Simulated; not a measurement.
## NaBS2O8: Field gradients at the nuclei

The cell is a computed structure from the Materials Project (it need not be an observed phase), atoms as given.

```cif
data_NaBS2O8
_symmetry_space_group_name_H-M 'P2/c'
_symmetry_Int_Tables_number 13
_cell_length_a 5.5528
_cell_length_b 7.6875
_cell_length_c 7.8860
_cell_angle_alpha 90.000
_cell_angle_beta 108.665
_cell_angle_gamma 90.000
loop_
_atom_site_label
_atom_site_type_symbol
_atom_site_symmetry_multiplicity
_atom_site_Wyckoff_symbol
_atom_site_fract_x
_atom_site_fract_y
_atom_site_fract_z
Na Na 2 f 0.5000 0.5670 0.7500
B B 2 e 0.0000 0.9581 0.2500
S S 4 g 0.1298 0.2232 0.4962
O9 O 4 g 0.8732 0.2850 0.4176
O13 O 4 g 0.1788 0.0609 0.3940
O17 O 4 g 0.1736 0.1538 0.6877
O21 O 4 g 0.3349 0.3434 0.5107
```

One atom of each set is listed.

Computed with an electronic-structure code: DFT, r2SCAN, plane waves and PAW, scalar-relativistic, 500 eV cutoff, Γ-centred 5×3×4 k-points, Fermi–Dirac smearing 0.02 eV.

Conventions: |V_zz| ≥ |V_yy| ≥ |V_xx|, η = (V_xx − V_yy)/V_zz, C_Q = eQV_zz/h.

Na-23: I = 3/2, Q = 104.0 mb; ¹⁰B: I = 3, Q = 84.59 mb; ³³S: I = 3/2, Q = -69.40 mb; 17O: I = 5/2, Q = -25.58 mb. Q values from Pyykkö, Mol. Phys. 116, 1328 (2018).

Problem. Which values are expected at the nuclei?

Solution. 

```
site  atoms                               first shell  V_zz (10²¹ V/m²)     η  C_Q (MHz)
  Na      2                        6 O at 2.36–2.60 Å             -0.71  0.16      -1.79
   B      2                        4 O at 1.48–1.49 Å              0.30  0.28      0.604
   S      4                        4 O at 1.44–1.56 Å             -6.19  0.64       10.4
  O9      4        1 S at 1.44 Å; also 1 Na at 2.36 Å             12.86  0.05      -7.95
 O13      4  1 B at 1.48 Å, 1 S at 1.56 Å, angle 130°             16.47  0.36      -10.2
 O17      4  1 B at 1.49 Å, 1 S at 1.55 Å, angle 127°             16.23  0.41      -10.0
 O21      4   1 S at 1.44 Å; also 2 Na at 2.50–2.60 Å             13.37  0.13      -8.27
```

At O9 and O21 V_zz points along its bond to S (within 2°) in each case. At O13 V_zz runs parallel to the line that joins its two neighbours (within 12°).

The largest force is 0.5 eV/Å, so the atoms aren't at the calculated equilibrium and relaxing them would move these values.

The run took 90 s of wall time (90 s of CPU time) and 1.6 GiB at its peak, on 1 thread of Intel Xeon Platinum 8375C CPU @ 2.90GHz (Ice Lake) (x86_64; 2 cores open to the job, memory cap 2.5 GiB, no GPU), a shared host with a load of 0.6 a core.
